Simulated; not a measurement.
## Al5C3N: Quadrupolar parameters

The cell is a Materials Project structure (computed, not necessarily an observed phase), taken as it stands.

Space group P6_3mc (No. 186); a = 3.3087, c = 21.8276 Å, γ = 120.00°.

| site | Wyckoff | site symmetry | x | y | z |
| --- | --- | --- | --- | --- | --- |
| Al1 | 2a | 3m. | 0.0000 | 0.0000 | 0.6590 |
| Al2 | 2b | 3m. | 0.3333 | 0.6667 | 0.0447 |
| Al3 | 2b | 3m. | 0.3333 | 0.6667 | 0.2624 |
| Al4 | 2b | 3m. | 0.6667 | 0.3333 | 0.9528 |
| Al6 | 2a | 3m. | 0.0000 | 0.0000 | 0.8475 |
| C11 | 2a | 3m. | 0.0000 | 0.0000 | 0.2489 |
| C12 | 2b | 3m. | 0.3333 | 0.6667 | 0.3658 |
| C14 | 2a | 3m. | 0.0000 | 0.0000 | 0.5023 |
| N | 2b | 3m. | 0.3333 | 0.6667 | 0.1297 |

One atom of each set is listed.

The numbers come from a DFT calculation (r2SCAN, plane waves and PAW, scalar-relativistic, 500 eV cutoff, Γ-centred 10×10×2 k-points, Fermi–Dirac smearing 0.02 eV).

V_zz is the principal component of the electric field gradient with the largest magnitude, η = (V_xx − V_yy)/V_zz and C_Q = eQV_zz/h.

²⁷Al: I = 5/2, Q = 146.6 mb; ¹⁴N: I = 1, Q = 20.44 mb. Q values from Pyykkö, Mol. Phys. 116, 1328 (2018).

```tsv
site	atoms	first shell	V_xx, V_yy, V_zz (10²¹ V/m²)	η	C_Q (MHz)
Al1	2	1 C at 1.96 Å, 3 N at 2.02 Å	1.07, 1.07, -2.14	0.00	-7.60
Al2	2	1 N at 1.85 Å, 3 C at 2.12 Å	1.64, 1.64, -3.27	0.00	-11.6
Al3	2	4 C at 1.93–2.26 Å; also 1 N at 2.90 Å	-3.15, -3.15, 6.31	0.00	22.4
Al4	2	4 C at 1.90–2.19 Å	2.33, 2.33, -4.66	0.00	-16.5
Al6	2	4 C at 1.95–2.15 Å	-2.03, -2.03, 4.07	0.00	14.4
C11	2	5 Al at 1.93–2.15 Å	-0.64, -0.64, 1.27	0.00	–
C12	2	5 Al at 1.90–2.26 Å	-0.73, -0.73, 1.47	0.00	–
C14	2	6 Al at 2.12–2.19 Å	0.26, 0.26, -0.51	0.00	–
N	2	4 Al at 1.85–2.02 Å; also 1 Al at 2.90 Å	0.51, 0.51, -1.01	0.00	-0.500
```

An axis of threefold or higher order runs through Al1, Al2, Al3, Al4, Al6 and C11 and others, so V_zz lies along it and η is zero.

C has no stable isotope with a ground-state quadrupole moment in the table, so no C_Q is given.

With these PAW files V_zz is typically within 2 to 3 % of all-electron values, but misses above 10 % occur on Al.

Run time: the run behind this (18 atoms in its input) needed 73 s of wall time on one thread of Arm Neoverse V1. Command: `dft run input.yaml --threads 1 --pin off --max-ram 2560MiB --backend cpu --events-out ev --progress --plain --runs-dir out`. The host was shared, so the time is rough. The program was a development build.
